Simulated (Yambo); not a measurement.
# WO3 in Yambo: convergence with bands in self energy

Crystal: WO3.

```xyz
4
Lattice="3.8062 0.0000 0.0000 0.0000 3.8062 0.0000 0.0000 0.0000 3.8062" Properties=species:S:1:pos:R:3 pbc="T T T"
W     0.0000    0.0000    0.0000
O     1.9031    0.0000    0.0000
O     0.0000    1.9031    0.0000
O     0.0000    0.0000    1.9031
```

The cell comes from a database or a generator and needn't be the stable form of this composition.

```yaml
Program: Yambo 5.3.0
Task: G0W0 quasiparticle levels
Functional: LDA
Potentials_or_basis: PseudoDojo 0.4.1 SR LDA standard
Cutoff: 1143 eV
Density_cutoff: 4572 eV
k_mesh: 4 × 4 × 4
Occupations: fixed
Spin: no spin polarisation
k_mesh_of_the_self-consistent_run: 8 × 8 × 8
Form_of_the_LDA: PW92
Random_integration_of_the_Coulomb_term: yes
Direction_of_the_field_or_of_q_to_0: x + y + z
Broadening: 0.1 eV
States_corrected: Γ and the k points of the band edges
Frequency_dependence_of_W: plasmon pole
Terminator_of_the_band_sum_in_the_self-energy: none
Quasiparticle_equation: linearised (Newton)
Imaginary_frequency_of_the_plasmon-pole_fit: 27.2114 eV
Bands_in_the_response: 136
Bands_in_the_self-energy: 36
Cutoff_of_the_response_matrix: 12 Ry
Cutoff_of_exchange_and_Vxc: 84 Ry
Bands_corrected_first_last: "[14, 17]"
```

These are the settings of the first run; the series varies bands in self energy, with any setting tied to it.

```csv
bands in self energy,quasiparticle gap at the points computed (eV)
36,1.577
56,1.507
136,1.454
```

Not settled before the last step: the quasiparticle gap at the points computed (to 0.05 eV). The tightest run that finished is the yardstick and may itself not be fully converged.

Caveat, for the tightest run too: this version prints the column dSc/dw multiplied by 27.2; spin-orbit coupling is left out, which moves the levels of the heavy elements.

Time and hardware: 3 timed runs behind this (inputs of 4 atoms) needed 40 s to 2.1 min of wall time each, on one thread of Intel Xeon 6975P-C (Granite Rapids). The hosts were shared with other jobs, which can slow a run. The ground-state runs before Yambo's aren't counted.
